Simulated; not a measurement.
**What a change of settings does to a run on YHg**

The cell is COD entry 1523310, as deposited and not checked against the literature; nothing was relaxed.

First run: DFT, r2SCAN, all-electron LAPW, scalar-relativistic.

Command: `dft run input.yaml --threads 1 --pin off --max-ram 2048MiB --backend cpu --events-out ev --progress --plain --runs-dir out` The run took 37 s on 1 thread of Arm Neoverse V1 (shared host), peak memory 0.52 GiB.

```yaml
crystal:
  lattice:
    - [3.682, 0.0, 0.0]
    - [0.0, 3.682, 0.0]
    - [0.0, 0.0, 3.682]
  atoms:
    - { symbol: "Y", position: [0.5, 0.5, 0.5] }
    - { symbol: Hg, position: [0.0, 0.0, 0.0] }
kpoints:
  mp_grid: { grid: [11, 11, 11] }
  band_path:
    path:
      - [0.0, 0.0, 0.0]
      - [0.0, 0.5, 0.0]
      - [0.5, 0.5, 0.0]
      - [0.0, 0.0, 0.0]
      - [0.5, 0.5, 0.5]
      - [0.0, 0.5, 0.0]
      - [0.5, 0.5, 0.5]
      - [0.5, 0.5, 0.0]
    npoints: 5
scf:
  occupations: { method: fermi_dirac, width: 0.08 }
hamiltonian:
  xc: r2scan
  pseudopotentials: { kind: all_electron, lapw: { basis_error: 0.00025 } }
output:
  forces: true
  stress: true
  eigenvalues: true
```

Result: converged; pressure 1.37 GPa; 11 SCF iterations.

Spin polarisation is left out, and whether a magnetic state lies lower isn't shown here.

No spin–orbit coupling, which matters for the heavy atoms here.

A second run of a changed input logged this at its end:

```
Error: inconsistent input (scf.occupations.method, magnetization): a σ = 0 step fill (method: fixed, or a smearing width below the step floor) cannot realise an odd electron count (61) without a locked total moment — the per-k integer fill puts the same N_el/2 bands in each spin channel; set magnetization.spin_polarized: true with magnetization.spin_locking.lock_magnetization: hard and an odd magnetization.initial_magnetization (the unpaired electron then fills one channel), or use a smearing method with a finite width, such as fermi_dirac
```

Question: What was wrong with the input?

Answer: Fixed occupations whatever the gap, by this change (others could give a like log):
```diff
@@ -21,5 +21,6 @@
     npoints: 5
 scf:
-  occupations: { method: fermi_dirac, width: 0.08 }
+  occupations: { method: fixed }
+  max_iter: 75
 hamiltonian:
   xc: r2scan
```
